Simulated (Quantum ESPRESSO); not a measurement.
# CuI (Marshite) (F-43m) in Quantum ESPRESSO: equation of state, part 2 of 2

Quantum ESPRESSO 7.5. Earlier steps stand in the parts before.

## (7) Single point, PBE, 28.97 Å³/atom

Input file pw.in:

```
&CONTROL
  calculation = 'scf'
  prefix = 'pwscf'
  outdir = './tmp'
  pseudo_dir = './pseudo'
  tprnfor = .true.
  tstress = .true.
  disk_io = 'nowf'
/
&SYSTEM
  ibrav = 0
  nat = 2
  ntyp = 2
  ecutwfc = 55
  ecutrho = 440
  nbnd = 15
  occupations = 'smearing'
  smearing = 'fd'
  degauss = 0.00367493
/
&ELECTRONS
  conv_thr = 4d-10
  electron_maxstep = 120
  mixing_beta = 0.5
/
ATOMIC_SPECIES
I    126.9045 I.pbe-n-kjpaw_psl.0.2.UPF
Cu    63.5460 Cu.paw.z_11.ld1.psl.v1.0.0-low.upf
CELL_PARAMETERS angstrom
   0.0000000000    3.0713927327    3.0713927327
   3.0713927327    0.0000000000    3.0713927327
   3.0713927327    3.0713927327    0.0000000000
ATOMIC_POSITIONS crystal
I      0.0000000000    0.0000000000    0.0000000000
Cu     0.7500000000    0.7500000000    0.7500000000
K_POINTS automatic
8 8 8 0 0 0
```

Potentials or basis: SSSP 1.3 efficiency PBE.

Run with:

```sh
OMP_NUM_THREADS=1 pw.x -in pw.in > pw.out
```

pw.out:

```text
This program is part of the open-source Quantum ESPRESSO suite
     for quantum simulation of materials; please cite
         "P. Giannozzi et al., J. Phys.:Condens. Matter 21 395502 (2009);
         "P. Giannozzi et al., J. Phys.:Condens. Matter 29 465901 (2017);
         "P. Giannozzi et al., J. Chem. Phys. 152 154105 (2020);
     in publications or presentations arising from this work. More details at

     file Cu.paw.z_11.ld1.psl.v1.0.0-low.upf: wavefunction(s)  4S 3D renormalized
     Message from routine setup:
     using ibrav=0 with symmetry is DISCOURAGED, use correct ibrav instead

     G-vector sticks info
     --------------------
     sticks:   dense  smooth     PW     G-vecs:    dense   smooth      PW
     Sum        2053    1027    313                61143    21595    3527

     Using Slab Decomposition

     bravais-lattice index     =            0
     lattice parameter (alat)  =       8.2082  a.u.
     unit-cell volume          =     391.0503 (a.u.)^3
     number of atoms/cell      =            2
     number of atomic types    =            2
     number of electrons       =        18.00
     number of Kohn-Sham states=           15
     kinetic-energy cutoff     =      55.0000  Ry
     charge density cutoff     =     440.0000  Ry
     scf convergence threshold =      4.0E-10
     mixing beta               =       0.5000
     number of iterations used =            8  plain     mixing
     Exchange-correlation= SLA  PW   PBX  PBC
                           (   1   4   3   4   0   0   0)

     celldm(1)=   8.208224  celldm(2)=   0.000000  celldm(3)=   0.000000
     celldm(4)=   0.000000  celldm(5)=   0.000000  celldm(6)=   0.000000

     crystal axes: (cart. coord. in units of alat)
               a(1) = (   0.000000   0.707107   0.707107 )
               a(2) = (   0.707107   0.000000   0.707107 )
               a(3) = (   0.707107   0.707107   0.000000 )

     reciprocal axes: (cart. coord. in units 2 pi/alat)
               b(1) = ( -0.707107  0.707107  0.707107 )
               b(2) = (  0.707107 -0.707107  0.707107 )
               b(3) = (  0.707107  0.707107 -0.707107 )

     PseudoPot. # 1 for I  read from file:
     I.pbe-n-kjpaw_psl.0.2.UPF
     Pseudo is Projector augmented-wave + core cor, Zval =  7.0
     Generated using "atomic" code by A. Dal Corso  v.5.0.99 svn rev. 10869
     Shape of augmentation charge: PSQ
     Using radial grid of 1247 points,  4 beta functions with:
                l(1) =   0
                l(2) =   0
                l(3) =   1
                l(4) =   1
     Q(r) pseudized with 0 coefficients

     PseudoPot. # 2 for Cu read from file:
     Cu.paw.z_11.ld1.psl.v1.0.0-low.upf
     Pseudo is Projector augmented-wave + core cor, Zval = 11.0
     Generated using &quot;atomic&quot; code by A. Dal Corso  v.6.3MaX
     Shape of augmentation charge: PSQ
     Using radial grid of 1199 points,  6 beta functions with:
                l(1) =   0
                l(2) =   0
                l(3) =   1
                l(4) =   1
                l(5) =   2
                l(6) =   2
     Q(r) pseudized with 0 coefficients

     atomic species   valence    mass     pseudopotential
     I                 7.00   126.90450     I ( 1.00)
     Cu               11.00    63.54600     Cu( 1.00)

     24 Sym. Ops. (no inversion) found

   Cartesian axes

     site n.     atom                  positions (alat units)
         1        I      tau(   1) = (   0.0000000   0.0000000   0.0000000  )
         2        Cu     tau(   2) = (   1.0606602   1.0606602   1.0606602  )

     number of k points=    29  Fermi-Dirac smearing, width (Ry)=  0.0037
                       cart. coord. in units 2pi/alat
        k(    1) = (   0.0000000   0.0000000   0.0000000), wk =   0.0039062
        k(    2) = (   0.0883883   0.0883883  -0.0883883), wk =   0.0312500
        k(    3) = (   0.1767767   0.1767767  -0.1767767), wk =   0.0312500
        k(    4) = (   0.2651650   0.2651650  -0.2651650), wk =   0.0312500
        k(    5) = (  -0.3535534  -0.3535534   0.3535534), wk =   0.0156250
        k(    6) = (   0.1767767   0.0000000   0.0000000), wk =   0.0234375
[... 21 lines left out ...]
        k(   28) = (  -0.7071068   0.1767767  -0.0000000), wk =   0.0468750
        k(   29) = (  -0.7071068   0.3535534   0.0000000), wk =   0.0234375

     Dense  grid:    61143 G-vectors     FFT dimensions: (  60,  60,  60)

     Smooth grid:    21595 G-vectors     FFT dimensions: (  40,  40,  40)

     Initial potential from superposition of free atoms

     starting charge      17.9997, renormalised to      18.0000
     Starting wfcs are   13 randomized atomic wfcs +    2 random wfcs

     Self-consistent Calculation

     iteration #  1     ecut=    55.00 Ry     beta= 0.50
     Davidson diagonalization with overlap
     ethr =  1.00E-02,  avg # of iterations =  4.6

     Threshold (ethr) on eigenvalues was too large:
     Diagonalizing with lowered threshold

     Davidson diagonalization with overlap
     ethr =  1.87E-04,  avg # of iterations =  2.6

     total energy              =    -592.01330576 Ry
     estimated scf accuracy    <       0.03466823 Ry
[... 50 lines left out ...]
     iteration #  9     ecut=    55.00 Ry     beta= 0.50
     Davidson diagonalization with overlap
     ethr =  4.72E-11,  avg # of iterations =  2.0

     End of self-consistent calculation

          k = 0.0000 0.0000 0.0000 (  2733 PWs)   bands (ev):

    -8.5175   1.8497   1.8497   1.8497   3.6581   3.6581   5.3444   5.3444
     5.3444   6.3519  10.1782  10.1782  10.1782  13.7465  14.8752

          k = 0.0884 0.0884-0.0884 (  2698 PWs)   bands (ev):
[... 16 lines left out ...]
    -8.0228  -0.0454   1.8607   1.8607   3.6933   3.6933   3.7386   4.6972
     4.6972   7.4030  10.7106  10.7106  12.6987  14.5062  16.2655

          k = 0.1768 0.0000 0.0000 (  2701 PWs)   bands (ev):

    -8.4300   1.5133   1.8295   1.8295   3.6277   3.6729   4.8282   5.0723
     5.0723   7.3406   9.5563  10.7175  10.7175  13.2953  15.0407

          k = 0.2652 0.0884-0.0884 (  2702 PWs)   bands (ev):
[... 21 lines left out ...]
    -8.1781   0.6203   1.6697   1.8841   3.6253   3.6858   4.0514   4.5042
     4.9671   8.0509  10.4938  10.8855  11.0074  13.4999  15.0377

          k = 0.0000-0.1768 0.1768 (  2705 PWs)   bands (ev):

    -8.3522   1.1949   1.7712   1.8773   3.6286   3.6696   4.4680   4.8025
     5.1926   7.6700   9.9249  10.5478  10.9210  13.4678  14.3506

          k = 0.3536 0.0000 0.0000 (  2682 PWs)   bands (ev):

    -8.2069   0.8080   1.7807   1.7807   3.5650   3.7088   4.3511   4.5518
     4.5518   8.4210   8.7275  12.0330  12.0330  12.2571  15.5257

          k = 0.4419 0.0884-0.0884 (  2706 PWs)   bands (ev):
[... 11 lines left out ...]
    -7.9298   0.2911   1.1344   1.8323   3.5836   3.6629   3.8398   4.0673
     4.4693   8.5888  10.3190  11.9552  12.1537  14.0338  14.7049

          k = 0.0000-0.3536 0.3536 (  2700 PWs)   bands (ev):

    -8.0310   0.4522   1.2796   1.8735   3.6252   3.6637   3.9411   4.1007
     4.7316   8.6581  10.5191  11.0635  11.4745  13.5891  15.6474

          k = 0.5303-0.0000 0.0000 (  2694 PWs)   bands (ev):

    -7.9636   0.2002   1.7316   1.7316   3.5478   3.7446   3.9650   4.1437
     4.1437   8.1489   8.4643  13.2337  13.7247  13.7247  16.2212

          k =-0.0884-0.6187 0.6187 (  2691 PWs)   bands (ev):

    -7.8820   0.0920   1.5239   1.7340   3.5864   3.7373   3.7516   4.0522
     4.0915   8.2384   8.7256  13.0806  13.8886  14.8794  16.5898

          k = 0.0000-0.5303 0.5303 (  2686 PWs)   bands (ev):

    -7.8681   0.2515   1.1004   1.7762   3.5446   3.6946   3.7928   3.9892
     4.2233   8.4050   9.8441  12.7603  13.1138  13.6650  15.3683

          k =-0.7071 0.0000 0.0000 (  2698 PWs)   bands (ev):

    -7.8557  -0.0343   1.7111   1.7111   3.6434   3.7007   3.7593   3.9961
     3.9961   8.0866   8.1808  14.2728  14.9991  14.9991  17.4190

          k = 0.3536 0.1768 0.0000 (  2690 PWs)   bands (ev):

    -8.1557   0.6626   1.6237   1.8382   3.5932   3.7022   4.1219   4.3576
     4.7679   8.5459   9.4471  10.9266  11.8630  13.2501  15.6500

          k =-0.2652-0.4419 0.6187 (  2693 PWs)   bands (ev):
[... 16 lines left out ...]
    -7.8791   0.2973   1.1221   1.7121   3.5753   3.6689   3.7828   3.9700
     4.2554   8.9439   9.8694  11.4353  12.9193  14.2766  16.5533

          k = 0.0000-0.3536 0.5303 (  2689 PWs)   bands (ev):

    -7.9049   0.3887   1.0195   1.7622   3.5835   3.6457   3.8803   3.9295
     4.3665   9.1029  10.2564  10.9389  12.9954  13.7171  15.2978

          k =-0.7071 0.1768-0.0000 (  2696 PWs)   bands (ev):

    -7.8541   0.1228   1.3979   1.6667   3.6322   3.6344   3.7488   3.9454
     4.1372   8.7409   8.7466  12.9824  13.1824  15.3540  16.7988

          k =-0.7071 0.3536 0.0000 (  2720 PWs)   bands (ev):

    -7.8525   0.3913   0.9907   1.6228   3.6006   3.6197   3.7483   3.9050
     4.2216   9.6298   9.9483  11.3389  11.6969  15.5120  16.8564

     the Fermi energy is     5.8914 ev

!    total energy              =    -592.02816023 Ry
     total all-electron energy =    -17542.905372 Ry
     estimated scf accuracy    <          1.0E-10 Ry
     smearing contrib. (-TS)   =      -0.00000003 Ry
     internal energy E=F+TS    =    -592.02816020 Ry

     The total energy is F=E-TS. E is the sum of the following terms:
     one-electron contribution =     -70.47173409 Ry
     hartree contribution      =      52.96165098 Ry
     xc contribution           =     -86.41479658 Ry
     ewald contribution        =     -77.78347019 Ry
     one-center paw contrib.   =    -410.31981031 Ry

     convergence has been achieved in   9 iterations

     Forces acting on atoms (cartesian axes, Ry/au):

     atom    1 type  1   force =     0.00000000    0.00000000    0.00000000
     atom    2 type  2   force =     0.00000000    0.00000000    0.00000000

     Total force =     0.000000     Total SCF correction =     0.000000

     Computing stress (Cartesian axis) and pressure

          total   stress  (Ry/bohr**3)                   (kbar)     P=      -10.35
  -0.00007036  -0.00000000  -0.00000000          -10.35       -0.00       -0.00
  -0.00000000  -0.00007036   0.00000000           -0.00      -10.35        0.00
  -0.00000000   0.00000000  -0.00007036           -0.00        0.00      -10.35

=------------------------------------------------------------------------------=
   JOB DONE.
=------------------------------------------------------------------------------=
```

Run time: 23 s. Hardware: 1 thread of Arm Neoverse V2, shared host; peak memory 0.26 GiB.

Results:

```yaml
Free_energy: -8054.9535 eV
Pressure: -1.0 GPa
Band_gap_on_the_k_mesh: 1.01 eV, direct
```

Caveat: spin-orbit coupling is left out, which moves the levels of the heavy elements.

## (8) Single point, PBE, 29.53 Å³/atom

pw.in, as its differences from that of step 7:

```diff
@@ -29,5 +29,5 @@
 CELL_PARAMETERS angstrom
-   0.0000000000    3.0713927327    3.0713927327
-   3.0713927327    0.0000000000    3.0713927327
-   3.0713927327    3.0713927327    0.0000000000
+   0.0000000000    3.0909562712    3.0909562712
+   3.0909562712    0.0000000000    3.0909562712
+   3.0909562712    3.0909562712    0.0000000000
 ATOMIC_POSITIONS crystal
```

Run with:

```sh
OMP_NUM_THREADS=1 pw.x -in pw.in > pw.out
```

Run time: 23 s. Hardware: 1 thread of Arm Neoverse V2, shared host; peak memory 0.27 GiB.

It converged, with:

| Property | Result |
| --- | --- |
| Free energy | -8054.9448 eV |
| Pressure | -1.7 GPa |
| Band gap on the k mesh | 0.96 eV, direct |

Caveat: spin-orbit coupling is left out, which moves the levels of the heavy elements.

## (9) Equation of state, PBE

Potentials or basis: SSSP 1.3 efficiency PBE.

This step only gathers the single runs of the series.

Results:

```yaml
Equilibrium_volume: 28.26 Å³/atom
Bulk_modulus: 39 GPa
Pressure_derivative_of_the_bulk_modulus: 5.3
```

Energy against volume, from the lowest point:
| volume (Å³/atom) | energy (meV/atom) |
| --- | --- |
| 26.188 | 21.76 |
| 26.745 | 11.05 |
| 27.302 | 4.15 |
| 27.859 | 0.58 |
| 28.417 | 0.00 |
| 28.974 | 2.01 |
| 29.531 | 6.35 |

Caveat: the run has no spin polarisation. The run has no spin-orbit coupling, so splittings on I are missing.
